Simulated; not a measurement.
Level of theory: DFT PBE, scalar-relativistic, plane waves, PAW. Settings: cutoff 420 eV, Γ-centred meshes spaced at most about 0.3 Å⁻¹, and about 0.25 Å⁻¹ or finer for metals (2π included), Gaussian smearing. No spin polarisation.

These are static total energies at zero pressure.

Two forms of TaS₂ were relaxed alike.

A. Space group Fmm2 (No. 42), orthorhombic, a = 3.341 Å, b = 20.581 Å, c = 5.787 Å. Ta has 6 S at 2.48 Å; S has 3 Ta at 2.48 Å.

B. Space group P6_3/mmc (No. 194), hexagonal, a = 3.340 Å, c = 13.948 Å. Around Ta lie 6 S at 2.48 Å; S has 3 Ta at 2.48 Å.

Question: Which is lower in energy, and by how much?

Answer: They are level within the accuracy (3 meV/atom apart, with B the lower in these runs). A has space group Fmm2 (No. 42), 33.2 Å³/atom and no gap on its mesh; B has space group P6_3/mmc (No. 194), 22.5 Å³/atom and no gap. Origin: A, reached from a cell as deposited in COD; B, reached from a Materials Project cell.

For metals, differences of a few meV/atom aren't resolved. No dispersion correction is applied, so the spacing and binding between layers, chains or molecules are poorly described (Fmm2, P6_3/mmc), and this can change margins and order among such cells. Spin–orbit coupling, which can matter for Ta, is left out. In Fmm2 an odd number of electrons in the primitive cell allows no gap without spin; a larger cell or a magnetic state could open one. A magnetic state wasn't ruled out in cells without spin, among them Fmm2.

The two forms are best read as the same TaS₂ layer stacked at different separations. Their Ta–S distances and in-plane lattices match, and the Fmm2 mirror perpendicular to the long axis fits the trigonal-prismatic layer known from the hexagonal form. Both long axes span two layers, so the larger volume of A, 33.2 against 22.5 Å³/atom, is almost entirely empty space between sheets. The near-degeneracy follows: strong Ta–S bonding within the layers is untouched, while the van der Waals attraction that should penalise such wide separation is missing. It is therefore no evidence that A is a competitive bulk polytype; its spacing may be inherited from an intercalated host whose guest species were omitted.

The lack of a gap in both fits Ta(IV), whose single d electron half-fills a band of largely d(z²) character within each layer, so metallicity doesn't depend on close stacking. Charge-density-wave distortions, well known in this compound, would need larger in-plane cells to appear.
